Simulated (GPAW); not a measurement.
# NbC (Niobocarbide) (Fm-3m) in GPAW: convergence with plane-wave cutoff (eV)

Aim: find how far plane-wave cutoff (eV) must go before the results for NbC (Niobocarbide) settle, at r2SCAN. This setting moves, with any that are tied to it; all else stays.

All numbers are computed with GPAW 26.7.0; they aren't measurements. Logs are shortened: lines on timing, memory, paths and dates and some standing lists are left out, and cuts for length are marked. The log counts tension as positive stress, the text compression.

### 1 Starting point

The structure is cubic, space group Fm-3m (No. 225). The conventional cell has a = 4.469 Å, b = 4.469 Å, c = 4.469 Å, α = 90.00°, β = 90.00°, γ = 90.00°. Nb (site symmetry m-3m) has 6 C at 2.23 Å as nearest neighbours. C (site symmetry m-3m) has 6 Nb at 2.23 Å as nearest neighbours.

### 2 With plane-wave cutoff (eV) 300

Contents of run.py:

```python
from ase import Atoms
from ase.dft.bandgap import bandgap
from ase.io import write
from ase.units import GPa
from gpaw import GPAW, PW

atoms = Atoms(['Nb', 'C'],
              cell=[[0.0, 2.23455, 2.23455],
                    [2.23455, 0.0, 2.23455],
                    [2.23455, 2.23455, 0.0]],
              scaled_positions=[[0.0, 0.0, 0.0],
                                [0.5, 0.5, 0.5]],
              pbc=True)

calc = GPAW(mode=PW(300),
            xc='MGGA_X_R2SCAN+MGGA_C_R2SCAN',
            kpts={'size': (10, 10, 10), 'gamma': True},
            occupations={'name': 'fermi-dirac', 'width': 0.05},
            nbands=19,
            convergence={'density': 1e-05, 'energy': 1e-05},
            maxiter=100,
            txt='gpaw.txt')
atoms.calc = calc
energy = atoms.get_potential_energy()
forces = atoms.get_forces()
stress = atoms.get_stress()
calc.write('gs.gpw')
write('result.traj', atoms)
print(f'Energy: {energy:.6f} eV')
print('Forces (eV/A):')
print(forces.round(4))
print('Stress (GPa):', (stress / GPa).round(3))
print('Fermi level:', round(calc.get_fermi_level(), 4), 'eV')
print(f'Gap: {bandgap(calc)[0]:.4f} eV, direct: {bandgap(calc, direct=True)[0]:.4f} eV')
```

Potentials or basis: GPAW PAW data sets (gpaw-data 1.2.1), pw.

On the command line:

```bash
OMP_NUM_THREADS=1 python run.py
```

gpaw.txt:

```text
__  _  _
 | _ |_)|_||  |
 |__||  | ||/\| - 26.7.0

Input parameters:
  mode=PW(ecut=300.0),
  convergence={'density': 1e-05, 'energy': 1e-05},
  kpts=MonkhorstPack(size=(10, 10, 10), gamma=True),
  maxiter=100,
  nbands=19,
  occupations=Occupations(name='fermi-dirac', width=0.05),
  xc=XC(name='MGGA_X_R2SCAN+MGGA_C_R2SCAN')

Diagonalizing LCAO Hamiltonian
Converting LCAO to pw mode

              C

       Nb

Atoms  # Å, Bohr magnetons
|   | symbol |        x |        y |        z |    initial magnetic moments |
|---|--------|----------|----------|----------|-----------------------------|
| 0 |     Nb | 0.000000 | 0.000000 | 0.000000 | ( 0.0000,  0.0000,  0.0000) |
| 1 |      C | 2.234550 | 2.234550 | 2.234550 | ( 0.0000,  0.0000,  0.0000) |

Unit cell  # Å
| periodic |        x |        y |        z |  lengths |    angles |
|----------|----------|----------|----------|----------|-----------|
|      yes | 0.000000 | 2.234550 | 2.234550 | 3.160131 | 60.000000 |
|      yes | 2.234550 | 0.000000 | 2.234550 | 3.160131 | 60.000000 |
|      yes | 2.234550 | 2.234550 | 0.000000 | 3.160131 | 60.000000 |

Number of symmetries: 48
Symmetry operations  # r_c * U_cc + t_c -> r_c
|    | kind |            matrix            |
|----|------|------------------------------|
|  0 |  σ   |  1, 0, 0,  1, 0,-1,  1,-1, 0 |
|  1 |  C2  |  1, 0, 0,  1,-1, 0,  1, 0,-1 |
|  2 |  E   |  1, 0, 0,  0, 1, 0,  0, 0, 1 |
|  3 |  σ   |  1, 0, 0,  0, 0, 1,  0, 1, 0 |
|  4 |  C4  |  1, 0,-1,  1, 0, 0,  1,-1, 0 |
|  5 |  S6  |  1, 0,-1,  1,-1, 0,  1, 0, 0 |
|  6 |  σ   |  1, 0,-1,  0, 1,-1,  0, 0,-1 |
|  7 |  C3  |  1, 0,-1,  0, 0,-1,  0, 1,-1 |
|  8 |  S6  |  1,-1, 0,  1, 0, 0,  1, 0,-1 |
|  9 |  C4  |  1,-1, 0,  1, 0,-1,  1, 0, 0 |
| 10 |  C3  |  1,-1, 0,  0,-1, 1,  0,-1, 0 |
| 11 |  σ   |  1,-1, 0,  0,-1, 0,  0,-1, 1 |
| 12 |  σ   |  0, 1, 0,  1, 0, 0,  0, 0, 1 |
| 13 |  C4  |  0, 1, 0,  0, 1,-1, -1, 1, 0 |
| 14 |  C3  |  0, 1, 0,  0, 0, 1,  1, 0, 0 |
| 15 |  S6  |  0, 1, 0, -1, 1, 0,  0, 1,-1 |
| 16 |  C2  |  0, 1,-1,  1, 0,-1,  0, 0,-1 |
| 17 |  σ   |  0, 1,-1,  0, 1, 0, -1, 1, 0 |
| 18 |  S4  |  0, 1,-1,  0, 0,-1,  1, 0,-1 |
| 19 |  C4  |  0, 1,-1, -1, 1, 0,  0, 1, 0 |
| 20 |  C3  |  0, 0, 1,  1, 0, 0,  0, 1, 0 |
| 21 |  σ   |  0, 0, 1,  0, 1, 0,  1, 0, 0 |
| 22 |  S6  |  0, 0, 1,  0,-1, 1, -1, 0, 1 |
| 23 |  C4  |  0, 0, 1, -1, 0, 1,  0,-1, 1 |
| 24 |  S4  |  0, 0,-1,  1, 0,-1,  0, 1,-1 |
| 25 |  C3  |  0, 0,-1,  0, 1,-1,  1, 0,-1 |
| 26 |  C2  |  0, 0,-1,  0,-1, 0, -1, 0, 0 |
| 27 |  S6  |  0, 0,-1, -1, 0, 0,  0,-1, 0 |
| 28 |  S4  |  0,-1, 1,  1,-1, 0,  0,-1, 0 |
| 29 |  C4  |  0,-1, 1,  0, 0, 1, -1, 0, 1 |
| 30 |  C2  |  0,-1, 1,  0,-1, 0,  1,-1, 0 |
| 31 |  σ   |  0,-1, 1, -1, 0, 1,  0, 0, 1 |
| 32 |  C3  |  0,-1, 0,  1,-1, 0,  0,-1, 1 |
| 33 |  S6  |  0,-1, 0,  0, 0,-1, -1, 0, 0 |
| 34 |  S4  |  0,-1, 0,  0,-1, 1,  1,-1, 0 |
| 35 |  C2  |  0,-1, 0, -1, 0, 0,  0, 0,-1 |
| 36 |  C2  | -1, 1, 0,  0, 1, 0,  0, 1,-1 |
| 37 |  S6  | -1, 1, 0,  0, 1,-1,  0, 1, 0 |
| 38 |  S4  | -1, 1, 0, -1, 0, 1, -1, 0, 0 |
| 39 |  C3  | -1, 1, 0, -1, 0, 0, -1, 0, 1 |
| 40 |  S6  | -1, 0, 1,  0, 0, 1,  0,-1, 1 |
| 41 |  C2  | -1, 0, 1,  0,-1, 1,  0, 0, 1 |
| 42 |  C3  | -1, 0, 1, -1, 1, 0, -1, 0, 0 |
| 43 |  S4  | -1, 0, 1, -1, 0, 0, -1, 1, 0 |
| 44 |  C2  | -1, 0, 0,  0, 0,-1,  0,-1, 0 |
| 45 |  i   | -1, 0, 0,  0,-1, 0,  0, 0,-1 |
| 46 |  σ   | -1, 0, 0, -1, 1, 0, -1, 0, 1 |
| 47 |  C2  | -1, 0, 0, -1, 0, 1, -1, 1, 0 |

BZ-sampling:
  Number of BZ points: 1000
  Number of IBZ points: 47

  Monkhorst-Pack size: [10, 10, 10]
  Monkhorst-Pack shift: [0.05, 0.05, 0.05]

K-points  # in reciprocal-cell coordinates
|     |                                coordinates |     weight |
|-----|--------------------------------------------|------------|
|   0 | (  0.00000000,   0.00000000,   0.00000000) | 0.00100000 |
|   1 | (  0.10000000,   0.10000000,   0.00000000) | 0.00600000 |
|   2 | (  0.10000000,   0.10000000,   0.10000000) | 0.00800000 |
|   3 | (  0.20000000,   0.10000000,   0.10000000) | 0.01200000 |
|   4 | (  0.20000000,   0.20000000,   0.00000000) | 0.00600000 |
|   5 | (  0.20000000,   0.20000000,   0.10000000) | 0.02400000 |
|   6 | (  0.20000000,   0.20000000,   0.20000000) | 0.00800000 |
|   7 | (  0.30000000,   0.20000000,   0.10000000) | 0.02400000 |
|   8 | (  0.30000000,   0.20000000,   0.20000000) | 0.02400000 |
|   9 | (  0.30000000,   0.30000000,   0.00000000) | 0.00600000 |
| ... |                                            |            |
|  46 | (  0.50000000,   0.50000000,   0.50000000) | 0.00400000 |

Plane wave coefficients: 274
Cutoff: 300.0 eV

Spin-components: 1 (collinear spins)
Bands:           19
Projectors:      11
Spin-degeneracy: 2
Datatype:        complex128

Parallelization:
  kpt:    1
  domain: 1
  band:   1

Density:
  Valence electrons: 17.0
  Components: 1
  Grid points: [14 14 14]
  Charge: 0.0  # |e|

Potential:
  Grid points: [14 14 14]

species:
  Nb:
    name:    Niobium
    Z:       41.0
    valence: 13
    core:    28
    charge:  0.0  # [|e|]
    compensation charges:
      type: gauss
      rc: 0.40  # [Å]
      lmax: 2
    cutoffs:
      filter: 2.35  # [Å]
      core: 1.51  # [Å]
    projectors
    | kind |    occ | energy [eV] | rcut [Å] |
    |------|--------|-------------|----------|
    |   4s |  2.000 |     -58.361 |    1.323 |
    |   5s |  1.000 |      -3.980 |    1.323 |
    |   4p |  6.000 |     -34.526 |    1.323 |
    |   5p |  0.000 |      -1.111 |    1.323 |
    |   4d |  4.000 |      -3.041 |    1.244 |
    |    d |        |      24.171 |    1.244 |

    Using partial waves for Nb as LCAO basis

  C:
    name:    Carbon
    Z:       6.0
    valence: 4
    core:    2
    charge:  0.0  # [|e|]
    compensation charges:
      type: gauss
      rc: 0.20  # [Å]
      lmax: 2
    cutoffs:
      filter: 1.14  # [Å]
      core: 1.14  # [Å]
    projectors
    | kind |    occ | energy [eV] | rcut [Å] |
    |------|--------|-------------|----------|
    |   2s |  2.000 |     -13.751 |    0.635 |
    |   2p |  2.000 |      -5.284 |    0.635 |
    |    s |        |      13.461 |    0.635 |
    |    p |        |      21.927 |    0.635 |
    |    d |        |       0.000 |    0.635 |

    Using partial waves for C as LCAO basis

Reference energy: -104933.775905  # eV

eigensolver:
  PPCG
  Converge bands: occupied
  niter=2

density mixing:
  MSR1-Mixer
  Pratt-step length: 0.05
  Maximum mixing coefficient: 0.75
  Old densities: 10
  SVD Regularization: 0.005
  Good broyden scale: 1.0
  Trust region scale: 1.0
  Backstep threshold: 4.0
  History deletion threshold: 6.0
  Fourier metric: weight=20.0, sigma=0.015

occupation numbers:
  Fermi-Dirac:
    width: 0.0500  # eV

poisson solver:
  ecut: 2400.0  # eV

xc functional:
  name: MGGA_X_R2SCAN+MGGA_C_R2SCAN with 2 nearest neighbor stencil

convergence criteria:
[... 6 lines left out ...]
|iter     | |      energy | eigst |  dens |
|---------|-|-------------|-------|-------|
|iter:   1| |  -40.244120 | -0.02 |       |
|iter:   2| |  -34.595862 | -1.78 | -0.77 |
|iter:   3| |  -32.798913 | -0.97 | -0.81 |
|iter:   4| |  -32.358046 | -2.05 | -1.19 |
|iter:   5| |  -32.372863 | -3.00 | -1.77 |
|iter:   6| |  -32.370894 | -4.15 | -2.44 |
|iter:   7| |  -32.370953 | -4.79 | -2.68 |
|iter:   8| |  -32.370957c| -6.69 | -3.87 |
|iter:   9| |  -32.370957c| -7.75c| -4.34 |
|iter:  10| |  -32.370957c| -7.75c| -4.99 |
|iter:  11| |  -32.370957c| -8.82c| -5.74c|

Converged in 11 steps
Energy contributions relative to reference atoms: (reference = -104933.775905)

Energy contributions:
  Kinetic:           2.873757
  Coulomb:          -8.104397
  Zero:             -0.093470
  External:          0.000000
  Xc:              -27.045488
  Entropy:          -0.002717
  Spinorbit:         0.000000
  ----------------------------
  Free energy:     -32.372315
  Extrapolated:    -32.370957

dipole moment: (-16.380440, -16.380440, -16.380440)  # |e|*Ang

Fermi level: 13.398
Eigenvalues  # (at kpt = [0.000, 0.000, 0.000])
| band index |      eig [eV] | occ [0-2] |
|------------|---------------|-----------|
|          0 |       -44.262 |     2.000 |
|        ... |               |           |
|          3 |       -19.283 |     2.000 |
|          4 |        -0.951 |     2.000 |
|          5 |        12.139 |     2.000 |
|          6 |        12.139 |     2.000 |
|          7 |        12.139 |     2.000 |
|          8 |        13.176 |     1.977 |
[... 8 lines left out ...]
|         17 |        36.290 |     0.000 |
|         18 |        41.337 |     0.000 |

No gap
No difference between direct/indirect transitions

Forces  # eV/Ang
|        x |       y |        z |
|----------|---------|----------|
| -0.00000 | 0.00000 | -0.00000 |  # Nb   0
| -0.00000 | 0.00000 | -0.00000 |  # C    1

Stress tensor  # eV/Ang^3
|         x |         y |         z |
|-----------|-----------|-----------|
|  0.090449 | -0.000000 |  0.000000 |
| -0.000000 |  0.090449 | -0.000000 |
|  0.000000 | -0.000000 |  0.090449 |

# Writing to gs.gpw (mode='')
```

stdout:

```text
Energy: -32.370957 eV
Forces (eV/A):
[[-0.  0. -0.]
 [-0.  0. -0.]]
Stress (GPa): [14.491 14.491 14.491 -0.     0.    -0.   ]
Fermi level: 13.3981 eV
Gap: 0.0000 eV, direct: 0.0000 eV
```

It took 24 s on 1 thread of Arm Neoverse V1, shared host; peak memory 0.23 GiB.

Results:

```
Free energy            : -32.3723 eV
Pressure               : -14.5 GPa
Band gap on the k mesh : none (metal or under the smearing width)
```

### 3 With plane-wave cutoff (eV) 350

Changes to run.py since step 2:

```diff
@@ -14,3 +14,3 @@
 
-calc = GPAW(mode=PW(300),
+calc = GPAW(mode=PW(350),
             xc='MGGA_X_R2SCAN+MGGA_C_R2SCAN',
```

Potentials or basis: GPAW PAW data sets (gpaw-data 1.2.1), pw.

On the command line:

```bash
OMP_NUM_THREADS=1 python run.py
```

It took 22 s on 1 thread of Arm Neoverse V1, shared host; peak memory 0.23 GiB.

What came out:

```
Free energy            : -32.7694 eV
Pressure               : -6.5 GPa
Band gap on the k mesh : none (metal or under the smearing width)
```

### 4 With plane-wave cutoff (eV) 400

Changes to run.py since step 3:

```diff
@@ -14,3 +14,3 @@
 
-calc = GPAW(mode=PW(350),
+calc = GPAW(mode=PW(400),
             xc='MGGA_X_R2SCAN+MGGA_C_R2SCAN',
```

On the command line:

```bash
OMP_NUM_THREADS=1 python run.py
```

Wall time 24 s (1 thread of Arm Neoverse V1, shared host); peak memory 0.24 GiB.

Results:

```yaml
Free_energy: -32.9410 eV
Pressure: -1.6 GPa
Band_gap_on_the_k_mesh: none (metal or under the smearing width)
```

### 5 With plane-wave cutoff (eV) 500

Changes to run.py since step 4:

```diff
@@ -14,3 +14,3 @@
 
-calc = GPAW(mode=PW(400),
+calc = GPAW(mode=PW(500),
             xc='MGGA_X_R2SCAN+MGGA_C_R2SCAN',
```

On the command line:

```bash
OMP_NUM_THREADS=1 python run.py
```

Wall time 49 s (1 thread of Arm Neoverse V1, shared host); peak memory 0.25 GiB.

What came out:

```
Free energy            : -33.0203 eV
Pressure               : 1.5 GPa
Band gap on the k mesh : none (metal or under the smearing width)
```

### 6 With plane-wave cutoff (eV) 600

Changes to run.py since step 5:

```diff
@@ -14,3 +14,3 @@
 
-calc = GPAW(mode=PW(500),
+calc = GPAW(mode=PW(600),
             xc='MGGA_X_R2SCAN+MGGA_C_R2SCAN',
```

Potentials or basis: GPAW PAW data sets (gpaw-data 1.2.1), pw.

On the command line:

```bash
OMP_NUM_THREADS=1 python run.py
```

Run time: 51 s. Hardware: 1 thread of Arm Neoverse V1, shared host; peak memory 0.25 GiB.

It converged, with:

```yaml
Free_energy: -33.0275 eV
Pressure: 1.9 GPa
Band_gap_on_the_k_mesh: none (metal or under the smearing width)
```

### 7 With plane-wave cutoff (eV) 700

Changes to run.py since step 6:

```diff
@@ -14,3 +14,3 @@
 
-calc = GPAW(mode=PW(600),
+calc = GPAW(mode=PW(700),
             xc='MGGA_X_R2SCAN+MGGA_C_R2SCAN',
```

On the command line:

```bash
OMP_NUM_THREADS=1 python run.py
```

Run time: 41 s. Hardware: 1 thread of Arm Neoverse V1, shared host; peak memory 0.26 GiB.

It converged, with:

| Property | Result |
| --- | --- |
| Free energy | -33.0325 eV |
| Pressure | 1.8 GPa |
| Band gap on the k mesh | none (metal or under the smearing width) |

### 8 With plane-wave cutoff (eV) 800

Changes to run.py since step 7:

```diff
@@ -14,3 +14,3 @@
 
-calc = GPAW(mode=PW(700),
+calc = GPAW(mode=PW(800),
             xc='MGGA_X_R2SCAN+MGGA_C_R2SCAN',
```

On the command line:

```bash
OMP_NUM_THREADS=1 python run.py
```

Wall time 78 s (1 thread of Arm Neoverse V1, shared host); peak memory 0.27 GiB.

Results (log left out):

```yaml
Free_energy: -33.0386 eV
Pressure: 1.7 GPa
Band_gap_on_the_k_mesh: none (metal or under the smearing width)
```

### 9 With plane-wave cutoff (eV) 1000

Changes to run.py since step 8:

```diff
@@ -14,3 +14,3 @@
 
-calc = GPAW(mode=PW(800),
+calc = GPAW(mode=PW(1000),
             xc='MGGA_X_R2SCAN+MGGA_C_R2SCAN',
```

Potentials or basis: GPAW PAW data sets (gpaw-data 1.2.1), pw.

On the command line:

```bash
OMP_NUM_THREADS=1 python run.py
```

It took 99 s on 1 thread of Arm Neoverse V1, shared host; peak memory 0.29 GiB.

The run converged. Its results:

| Property | Result |
| --- | --- |
| Free energy | -33.0477 eV |
| Pressure | 1.8 GPa |
| Band gap on the k mesh | none (metal or under the smearing width) |

### 10 With plane-wave cutoff (eV) 1200

Changes to run.py since step 9:

```diff
@@ -14,3 +14,3 @@
 
-calc = GPAW(mode=PW(1000),
+calc = GPAW(mode=PW(1200),
             xc='MGGA_X_R2SCAN+MGGA_C_R2SCAN',
```

On the command line:

```bash
OMP_NUM_THREADS=1 python run.py
```

Wall time 2.5 min (1 thread of Arm Neoverse V1, shared host); peak memory 0.32 GiB.

The run converged. Its results:

* Free energy: -33.0510 eV
* Pressure: 1.9 GPa
* Band gap on the k mesh: none (metal or under the smearing width)

### 11 Result

```
plane-wave cutoff (eV)  energy less the tightest run, at zero smearing (meV/atom)  pressure (GPa)  SCF cycles  CPU time (s)  peak memory (GiB)
                   300                                                     339.37          -14.49          11            24               0.23
                   350                                                     140.80           -6.48          10            22               0.23
                   400                                                      55.04           -1.64          10            24               0.24
                   500                                                      15.36            1.51          10            49               0.25
                   600                                                      11.77            1.86          10            51               0.25
                   700                                                       9.27            1.76          10            41               0.26
                   800                                                       6.21            1.73          10            78               0.27
                  1000                                                       1.65            1.83          10            98               0.29
                  1200                                                       0.00            1.91          10           150               0.32
```

Against the tightest run, the pressure stays within 0.1 GPa from 1000 on. Not settled before the last step: the energy (to 1 meV/atom). The tightest run that finished is the yardstick and may itself not be fully converged.

Caveats: the PAW data sets were made with another functional, which shifts forces and pressure a little.
